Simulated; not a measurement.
**MnSe: equation of state with PBEsol**

MnSe:

```
Se Mn
1.0
     0.00000    2.91000    2.91000
     2.91000    0.00000    2.91000
     2.91000    2.91000    0.00000
Se Mn
1 1
Cartesian
  4.3650 4.3650 4.3650
  0.0000 0.0000 0.0000
```

```
Program             : unnamed code
Task                : equation of state
Functional          : PBEsol
Potentials or basis : built-in PAW
Cutoff              : 420 eV
Density cutoff      : 1680 eV
k mesh              : 8 × 8 × 8
Occupations         : fermi-dirac, width 0.05 eV
Spin                : collinear spin, ferromagnetic start
Starting moments    : [0.0, 4.0] μB
```

```json
{"Equilibrium volume": "24.47 Å³/atom (rough: see the caveat)", "Bulk modulus": "44 GPa (rough)"}
```

Energy against volume, from the lowest point:
```tsv
volume (Å³/atom)	energy (meV/atom)
23.164	9.81
23.656	3.87
24.149	0.50
24.642	0.00
25.135	2.37
25.628	7.19
26.121	14.18
```

All runs of the series together: 34 s on 2 threads of Arm Neoverse V1, with other jobs on the host.

Caveat: the fit is doubtful: noisy points or a state that changes with volume.
